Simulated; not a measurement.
The cell is the one relaxed in the Materials Project (mp-10015), not relaxed further here; entries there can be hypothetical. The listed cell was then made from it by scaling, straining or moving an atom.

An input for SiOs: DFT, PBEsol, PAW with the program's default frozen-core files, scalar-relativistic. The PAW files were made with PBE; their cores are remade for this functional.

Command: `dft run input.yaml --threads 1 --pin off --max-ram 2048MiB --backend cpu --events-out ev --progress --plain --runs-dir out` The run took 3.3 s on 1 thread of Arm Neoverse V1 (shared host), peak memory 0.35 GiB.

```yaml
crystal:
  lattice:
    - [2.9859580367, 0.0, 0.0]
    - [0.0, 2.9859580367, 0.0]
    - [0.0, 0.0, 2.9859580367]
  atoms:
    - { symbol: Si, position: [0.5, 0.5, 0.5] }
    - { symbol: Os, position: [0.0, 0.0, 0.0] }
kpoints:
  mp_grid: { grid: [11, 11, 11] }
scf:
  occupations: { method: fermi_dirac, width: 0.03 }
hamiltonian:
  xc: pbesol
  pseudopotentials: { kind: paw }
output:
  forces: true
  stress: true
  eigenvalues: true
  efg: { contact_densities: true }
  write_density: true
  write_potential: true
  elf: true
  volumetric_format: npy
```

The results part of the log:

```
SCF 1 converged in 6 iterations: F = -11873.308234 eV  dr2 = 1.23e-10
  greatest PAW one-centre occupation: 1.000 electrons in one spin orbital (limit 2), on the Os atom at site 1 (counted from 0), in its partial waves of l = 0
SCF converged after 6 iterations
Free energy (F): -11873.308234 eV
Harris-Foulkes:  -11873.308234 eV  (|F-HF|=7.09e-11)
Internal energy: -11873.305313 eV  (E = F + TS)
E sigma→0 (E₀):  -11873.306774 eV
Entropy (-TS):   -0.002921 eV (-1.460 meV/atom)
Fermi energy:    19.480587 eV
--- Per-component energies (eV) ---
  E_band       = -112.919023
  E_kinetic    = 608.822474
  E_local      = -1197.483886  (includes V_loc(G=0)·N_el)
  E_nonlocal   = 24.771552
  E_hartree    = 499.757151
  E_xc         = -322.115748
  E_vxc        = -333.530800  (∫ρ·V_xc dr)
  E_paw        = -9378.976934  (= ΣΔE_a)
  E_vpaw       = -215.012155  (= ΣTr[D̂ρ^β])
  E_aug_tail   = -0.000055  (compensation charges beyond the density's cutoff)
  E_ewald      = -2108.359361
  E_core_change = 0.279494  (= ΣΔE_core)
  E_smearing   = -0.002921  (= −TS)
  E_closure    = -0.000000  (closes the sum)
  Σ components = -11873.308234   (vs F -11873.308234, Δ=0.00e0)
--- Forces (eV/Å), atoms counted from 1 ---
  atom   1  Si     0.00000000     0.00000000    -0.00000000
  atom   2  Os    -0.00000000     0.00000000    -0.00000000
  max |Σ_I F_I| component: 5.92e-31 eV/Å
--- Stress (GPa, compression-positive) ---
      -14.240998       0.000000       0.000000
       -0.000000     -14.240998       0.000000
        0.000000       0.000000     -14.240998
  P = ⅓ Tr σ = -14.2410 GPa (-142.410 kbar)
--- PAW observables at the nuclei: V_zz in 10²¹ V/m², potentials from the cell's mean, atoms counted from 1 ---
  atom   1  Si V_zz =    +0.000000   η = 0.0000   by run symmetry: forbidden
            electrostatic potential = -1373.236533 V   contact ρ = 12760.139299 e/Å³
  atom   2  Os V_zz =    +0.000000   η = 0.0000   by run symmetry: forbidden
            electrostatic potential = -15461.680096 V   contact ρ = 10298449.699300 e/Å³
--- Band table (eV; the first three rows and the last of 56) ---
  k-point 0: bands = ["-66.6485", "-26.0182", "-26.0182", "-26.0182", "5.8271", "14.2246", "14.2246", "18.9527", "18.9527", "18.9527", "21.6084", "21.6084", "21.6084", "28.0905"]
  k-point 1: bands = ["-66.6478", "-26.0367", "-26.0166", "-26.0166", "5.9927", "14.2339", "14.2916", "18.5138", "18.5138", "18.9828", "21.0281", "22.1557", "22.1557", "28.4986"]
  k-point 2: bands = ["-66.6459", "-26.0862", "-26.0124", "-26.0124", "6.4791", "14.0984", "14.4797", "17.7189", "17.7189", "19.0650", "20.1084", "23.2849", "23.2849", "27.5561"]
  k-point 55: bands = ["-66.6226", "-26.1910", "-26.1906", "-26.1906", "12.0625", "12.4034", "12.4034", "16.2763", "20.2150", "20.2150", "20.8258", "22.3562", "22.3562", "26.8229"]
```
